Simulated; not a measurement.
# Sn2Pt (Fm-3m): a series of runs, part 2 of 2

### 3 Band structure, r2SCAN, spin-orbit coupling, no magnetisation

Input file input.yaml:

```yaml
crystal:
  lattice:
    - [0.0, 3.2125, 3.2125]
    - [3.2125, 0.0, 3.2125]
    - [3.2125, 3.2125, 0.0]
  atoms:
    - { symbol: Pt, position: [0.0, 0.0, 0.0] }
    - { symbol: Sn, position: [0.75, 0.75, 0.75] }
    - { symbol: Sn, position: [0.25, 0.25, 0.25] }
hamiltonian:
  xc: r2scan
  pseudopotentials: { kind: paw_fr }
magnetization:
  noncollinear: true
  spin_orbit: true
kpoints:
  mp_grid: { grid: [7, 7, 7] }
  band_path:
    path:
      - [[0.0, 0.0, 0.0], [0.5, 0.0, 0.5], [0.5, 0.25, 0.75], [0.375, 0.375, 0.75], [0.0, 0.0, 0.0], [0.5, 0.5, 0.5], [0.625, 0.25, 0.625], [0.5, 0.25, 0.75], [0.5, 0.5, 0.5], [0.375, 0.375, 0.75]]
      - [[0.625, 0.25, 0.625], [0.5, 0.0, 0.5]]
    npoints: 14
scf:
  occupations: { method: fermi_dirac, width: 0.05 }
  n_extra_bands: 7
output:
  forces: true
  stress: true
  eigenvalues: true
  fatbands: false
```

Potentials or basis: built-in PAW.

Started as:

```bash
dft run input.yaml --threads 2 --pin off --max-ram 5632MiB --backend cpu --events-out ev --progress --plain --runs-dir out
```

Log:

```text
Warning: RAYON_NUM_THREADS=2 ignored (pool sized by the plan → 2); use --threads N
scf.n_extra_bands = 7 over 46 filled bands (N_el = 46.0): the run solves 53 bands
Engine: dft, aarch64-unknown-linux-gnu
Pseudopotentials: kind: paw_fr
Pseudopotential: Pt, paw_fr, valence charge 18, recommended cutoff 500 eV (meta_gga), Pt.paw#standard-fr
Pseudopotential: Sn, paw_fr, valence charge 14, recommended cutoff 500 eV (meta_gga), Sn.paw#standard-fr
Functional definition: r2SCAN
  parameter k0 = 0.174
  parameter k1 = 0.065
  parameter a1 = 4.9479
  exchange = r2scan_x(k0 = k0, k1 = k1, a1 = a1)
  correlation = r2scan_c
non-collinear run that drives no moment, with spin-orbit: no starting moment large enough to seed its density (crystal.atoms[].spin), no starting occupations that ask for one, no magnetisation constraint and no magnetic field, so the semilocal B_xc is pinned to zero
Crystal: 3 atoms, lattice volume = 66.307 Å³
Basis set: ecut = 500 eV, 1687 PW (Γ), exchange–correlation on 144×144×144 points (64 copies of the dense FFT grid, shifted against one another)
Bands: 53, of which v1, the nominal top of the filled ones, is band 46 counted from 1 (45 counted from 0)
Symmetry: 48 space group operations + 48 with time reversal
Magnetic group: BNS 225.117 (UNI 1619), of the structure as read, at distance tolerance 4.0e-5 Å
k-points: 20 of 343
Projection manifold: j_resolved (fully-relativistic pseudo-atomic orbitals)
Non-local potential: Pt, projectors of the file, l = 0: 3, l = 1: 4, l = 2: 4, l = 3: 2
Non-local potential: Sn, projectors of the file, l = 0: 2, l = 1: 4, l = 2: 4, l = 3: 4
PAW form: soft (Blöchl's): semilocal exchange-correlation on the pseudo side does not see the compensation charge
PAW frozen core: Pt, regenerated for the run's functional (the file was generated under x = pbe(κ = 0.804, μ = 0.2195149727645171), c = pbe(β = 0.06672455060314922))
PAW frozen core: Sn, regenerated for the run's functional (the file was generated under x = pbe(κ = 0.804, μ = 0.2195149727645171), c = pbe(β = 0.06672455060314922))
PAW one-centre angular grid: Pt, 590 points (default); XC on 160 Gauss nodes
PAW one-centre angular grid: Sn, 590 points (default); XC on 273 of its mesh's 2787 points in the sphere
Initial density: superposition of atomic densities (chi_scale 0.1, normalization cell, long waves kept (reshape's long-wave potential 0.00 eV rms))
Initial wavefunctions: pseudopotential atomic-orbital guess
Functional: x = r2scan, c = r2scan; τ floored in thin density (d = 2e-4 eV/Å³)
SCF iter   1: F=—  HF=-24570.667166 eV  |F-HF|=—  |Δ(HF+E_count)|=         —  Δρ=7.50e-2  dr2=4.62e0  dr2_τ=5.09e-2  dr2_m=0.00e0 (ungated)  ethr=3.10e-3  |M|=0.00e0 ∫|m|=0.00e0 μB  |m|>n=0.0e0 m-floor=0.0e0 τ_xc=0.0e0  β_m=0.30  ⟨swp⟩=7.2  Hψ=4850  notcnv=0  defer=1
preconditioner: auto → none  [insulator: Δε(μ)=0.138 eV  Ē_g=17.216 eV  σ=0.050 eV  W_gap=0.57  n_scr=14 (ndim 8)  ℏωp=28.1 eV  f_vac=0.007  D(μ)=1.53/eV (n_scr^D=14)  ε∞_Penn≈3.7]
SCF iter   2: F=—  HF=-24570.096865 eV  |F-HF|=—  |Δ(HF+E_count)|=   5.70e-1  Δρ=2.65e-2  dr2=7.34e-1  dr2_τ=8.85e-2  dr2_m=0.00e0 (ungated)  ethr=3.10e-3  |M|=0.00e0 ∫|m|=0.00e0 μB  |m|>n=0.0e0 m-floor=0.0e0 τ_xc=0.0e0  β_m=0.27  ⟨swp⟩=3.0  Hψ=2336  notcnv=0  defer=23
preconditioner: auto → Kerker (q_TF=auto, 2.567 Å⁻¹)  [metal: Δε(μ)=0.037 eV  Ē_g=17.076 eV  σ=0.050 eV  W_gap=0.18  n_scr=14 (ndim 8)  ℏωp=28.1 eV  f_vac=0.015  D(μ)=1.30/eV (n_scr^D=8)]
spin=Noncollinear: Kerker preconditioning applied to the charge; magnetization (m_x, m_y, m_z) channels mix plain (no charge-response kernel on spin).
SCF iter   3: F=—  HF=-24569.999494 eV  |F-HF|=—  |Δ(HF+E_count)|=   9.74e-2  Δρ=1.99e-2  dr2=2.45e-1  dr2_τ=1.57e-3  dr2_m=0.00e0 (ungated)  ethr=1.60e-3  |M|=0.00e0 ∫|m|=0.00e0 μB  |m|>n=0.0e0 m-floor=0.0e0 τ_xc=0.0e0  β_m=0.64  ⟨swp⟩=2.0  Hψ=1455  notcnv=0  defer=26
SCF iter   4: F=—  HF=-24570.027759 eV  |F-HF|=—  |Δ(HF+E_count)|=   2.83e-2  Δρ=4.57e-3  dr2=2.12e-2  dr2_τ=4.41e-4  dr2_m=0.00e0 (ungated)  ethr=5.32e-4  |M|=0.00e0 ∫|m|=0.00e0 μB  |m|>n=0.0e0 m-floor=0.0e0 τ_xc=0.0e0  β_m=0.82  ⟨swp⟩=2.1  Hψ=1360  notcnv=0  defer=26
SCF iter   5: F=—  HF=-24570.029853 eV  |F-HF|=—  |Δ(HF+E_count)|=   2.09e-3  Δρ=1.98e-3  dr2=6.30e-3  dr2_τ=5.55e-5  dr2_m=0.00e0 (ungated)  ethr=4.62e-5  |M|=0.00e0 ∫|m|=0.00e0 μB  |m|>n=0.0e0 m-floor=0.0e0 τ_xc=0.0e0  β_m=0.91  ⟨swp⟩=2.0  Hψ=1452  notcnv=0  defer=26
SCF iter   6: F=—  HF=-24570.029452 eV  |F-HF|=—  |Δ(HF+E_count)|=   4.01e-4  Δρ=6.82e-4  dr2=6.06e-4  dr2_τ=2.29e-6  dr2_m=0.00e0 (ungated)  ethr=1.37e-5  |M|=0.00e0 ∫|m|=0.00e0 μB  |m|>n=0.0e0 m-floor=0.0e0 τ_xc=0.0e0  β_m=0.95  ⟨swp⟩=2.0  Hψ=1290  notcnv=0  defer=26
SCF iter   7: F=—  HF=-24570.029428 eV  |F-HF|=—  |Δ(HF+E_count)|=   2.34e-5  Δρ=1.88e-4  dr2=3.45e-5  dr2_τ=1.61e-7  dr2_m=0.00e0 (ungated)  ethr=1.32e-6  |M|=0.00e0 ∫|m|=0.00e0 μB  |m|>n=0.0e0 m-floor=0.0e0 τ_xc=0.0e0  β_m=0.98  ⟨swp⟩=2.5  Hψ=1600  notcnv=0  defer=26
SCF iter   8: F=—  HF=-24570.029394 eV  |F-HF|=—  |Δ(HF+E_count)|=   3.40e-5  Δρ=7.45e-5  dr2=6.42e-6  dr2_τ=5.24e-8  dr2_m=0.00e0 (ungated)  ethr=7.50e-8  |M|=0.00e0 ∫|m|=0.00e0 μB  |m|>n=0.0e0 m-floor=0.0e0 τ_xc=0.0e0  β_m=0.99  ⟨swp⟩=3.0  Hψ=1825  notcnv=0  defer=26
SCF iter   9: F=-24570.029395 eV  HF=-24570.029395 eV  |F-HF|=2.81e-8  |Δ(HF+E_count)|=   3.79e-7  Δρ=1.21e-5  dr2=9.11e-8  dr2_τ=6.91e-10  dr2_m=0.00e0 (ungated)  ethr=2.17e-10  |M|=0.00e0 ∫|m|=0.00e0 μB  |m|>n=0.0e0 m-floor=0.0e0 τ_xc=0.0e0  ⟨swp⟩=10.8  Hψ=5358  notcnv=0
SCF 1 converged in 9 iterations: F = -24570.029395 eV  dr2 = 9.11e-8
NSCF: frozen V_eff on 142 k-points
SCF converged after 9 iterations
Magnetization: |M| = 0.0000 μB,  M = (+0.0000, +0.0000, +0.0000) μB
Absolute magnetization: 0.0000 μB (∫|m|)
  site 0: m = (+0.0000, +0.0000, +0.0000) μB, |m| = 0.0000 μB  (R = 1.15 Å)
  site 1: m = (+0.0000, +0.0000, +0.0000) μB, |m| = 0.0000 μB  (R = 1.15 Å)
  site 2: m = (+0.0000, +0.0000, +0.0000) μB, |m| = 0.0000 μB  (R = 1.15 Å)
Free energy (F): -24570.029395 eV
Harris-Foulkes:  -24570.029395 eV  (|F-HF|=2.81e-8)
Internal energy: -24570.017177 eV  (E = F + TS)
E sigma→0 (E₀):  -24570.023286 eV
Entropy (-TS):   -0.012218 eV (-4.073 meV/atom)
Fermi energy:    14.566735 eV
--- Per-component energies (eV) ---
  E_band       = -407.292397
  E_kinetic    = 1014.890159
  E_local      = -3788.573394  (includes V_loc(G=0)·N_el)
  E_nonlocal   = 124.322929
  E_hartree    = 1891.953482
  E_xc         = -1001.420623
  E_vxc        = -549.800917  (∫ρ·V_xc dr)
  E_paw        = -17749.262256  (= ΣΔE_a)
  E_vpaw       = -1027.435697  (= ΣTr[D̂ρ^β])
  E_aug_tail   = 0.000123  (compensation charges beyond the density's cutoff)
  E_vtau       = 35.388119  (kinetic-family band-sum trace: ∫τ·v_τ [+ j·A + Jᵃ·Aᵃ] dr)
  E_ewald      = -5063.170839
  E_core_change = 1.243242  (= ΣΔE_core)
  E_smearing   = -0.012218  (= −TS)
  E_closure    = -0.000000  (closes the sum)
  Σ components = -24570.029395   (vs F -24570.029395, Δ=0.00e0)
--- Forces (eV/Å), atoms counted from 1 ---
  atom   1  Pt    -0.00000000    -0.00000000     0.00000000
  atom   2  Sn    -0.00000000     0.00000000     0.00000000
  atom   3  Sn    -0.00000000     0.00000000    -0.00000000
  max |Σ_I F_I| component: 1.02e-16 eV/Å
--- Stress (GPa, compression-positive) ---
        2.533219      -0.000000       0.000000
        0.000000       2.533219      -0.000000
       -0.000000      -0.000000       2.533219
  P = ⅓ Tr σ = 2.5332 GPa (25.332 kbar)
--- Band table (eV; the first three rows and the last of 20) ---
  k-point 0: bands = ["-86.4532", "-86.4532", "-51.0655", "-51.0655", "-36.2901", "-36.2901", "-36.2901", "-36.2901", "-8.6427", "-8.6427", "-8.6427", "-8.6427", "-8.5806", "-8.5806", "-8.5806", "-8.5806", "-7.6522", "-7.6522", "-7.6326", "-7.6326", "-7.6326", "-7.6326", "-7.4836", "-7.4836", "-7.4522", "-7.4522", "-7.4522", "-7.4522", "2.2004", "2.2004", "8.6604", "8.6604", "8.6604", "8.6604", "9.0624", "9.0624", "10.7177", "10.7177", "10.7177", "10.7177", "11.8691", "11.8691", "16.3088", "16.3088", "17.1091", "17.1091", "17.1091", "17.1091", "17.1326", "17.1326", "17.8245", "17.8245", "17.8245"]
  k-point 1: bands = ["-86.4532", "-86.4532", "-51.0655", "-51.0655", "-36.2902", "-36.2902", "-36.2901", "-36.2901", "-8.6368", "-8.6368", "-8.6355", "-8.6355", "-8.5831", "-8.5831", "-8.5810", "-8.5810", "-7.6447", "-7.6447", "-7.6267", "-7.6267", "-7.6263", "-7.6263", "-7.4901", "-7.4901", "-7.4659", "-7.4659", "-7.4641", "-7.4641", "2.4547", "2.4547", "8.1994", "8.1994", "8.7331", "8.7331", "9.0824", "9.0824", "10.5612", "10.5612", "10.7140", "10.7140", "12.4608", "12.4608", "14.5464", "14.5464", "15.7429", "15.7429", "16.2169", "16.2169", "17.5307", "17.5307", "17.8876", "17.8876", "17.9786"]
  k-point 2: bands = ["-86.4532", "-86.4532", "-51.0655", "-51.0655", "-36.2906", "-36.2906", "-36.2901", "-36.2901", "-8.6219", "-8.6219", "-8.6191", "-8.6191", "-8.5879", "-8.5879", "-8.5835", "-8.5835", "-7.6225", "-7.6225", "-7.6095", "-7.6095", "-7.6074", "-7.6074", "-7.5113", "-7.5113", "-7.5004", "-7.5004", "-7.4956", "-7.4956", "3.1884", "3.1884", "7.1540", "7.1540", "8.8761", "8.8761", "9.3787", "9.3787", "10.3040", "10.3040", "10.7861", "10.7861", "11.7133", "11.7133", "14.3422", "14.3422", "14.4484", "14.4484", "15.0680", "15.0680", "16.8146", "16.8146", "17.6508", "17.6508", "17.7277"]
  k-point 19: bands = ["-86.4532", "-86.4532", "-51.0656", "-51.0656", "-36.2909", "-36.2909", "-36.2905", "-36.2905", "-8.6278", "-8.6278", "-8.6184", "-8.6184", "-8.5831", "-8.5831", "-8.5759", "-8.5759", "-7.6189", "-7.6189", "-7.6085", "-7.6085", "-7.5710", "-7.5710", "-7.5548", "-7.5548", "-7.5082", "-7.5082", "-7.4952", "-7.4952", "5.8735", "5.8735", "6.0088", "6.0088", "8.0885", "8.0885", "8.8994", "8.8994", "10.0045", "10.0045", "10.1411", "10.1411", "10.8703", "10.8703", "11.3243", "11.3243", "12.3222", "12.3222", "16.0512", "16.0512", "17.6841", "17.6841", "19.0601", "19.0601", "20.3843"]
```

Run time: 65 s. Hardware: 2 threads of Arm Neoverse V2, shared host; peak memory 1 GiB.

What came out:

* Free energy: -24570.0294 eV
* Pressure: 2.5 GPa
* Band gap on the k mesh: none (metal or under the smearing width)

Levels at the corners of the path, in eV from the Fermi level:
| point | band 43 | band 44 | band 45 | band 46 | band 47 | band 48 | band 49 | band 50 |
| --- | --- | --- | --- | --- | --- | --- | --- | --- |
| Γ | 1.74 | 1.74 | 2.54 | 2.54 | 2.54 | 2.54 | 2.57 | 2.57 |
| X | -3.53 | -3.53 | -3.52 | -3.52 | -0.41 | -0.41 | 2.28 | 2.28 |
| W | -3.42 | -3.42 | -2.33 | -2.33 | 2.32 | 2.32 | 2.40 | 2.40 |
| K | -3.00 | -3.00 | -2.43 | -2.43 | 0.48 | 0.48 | 3.83 | 3.83 |
| Γ | 1.74 | 1.74 | 2.54 | 2.54 | 2.54 | 2.54 | 2.57 | 2.57 |
| L | -1.16 | -1.16 | -0.44 | -0.44 | 0.98 | 0.98 | 1.20 | 1.20 |
| U | -3.00 | -3.00 | -2.43 | -2.43 | 0.48 | 0.48 | 3.83 | 3.83 |
| W | -3.42 | -3.42 | -2.33 | -2.33 | 2.32 | 2.32 | 2.40 | 2.40 |
| L | -1.16 | -1.16 | -0.44 | -0.44 | 0.98 | 0.98 | 1.20 | 1.20 |
| K | -3.00 | -3.00 | -2.43 | -2.43 | 0.48 | 0.48 | 3.83 | 3.83 |
| U | -3.00 | -3.00 | -2.43 | -2.43 | 0.48 | 0.48 | 3.83 | 3.83 |
| X | -3.53 | -3.53 | -3.52 | -3.52 | -0.41 | -0.41 | 2.28 | 2.28 |

Caveat: the PAW data sets come from PBE, with cores solved anew for the run's functional, which leaves a small shift of forces and pressure.
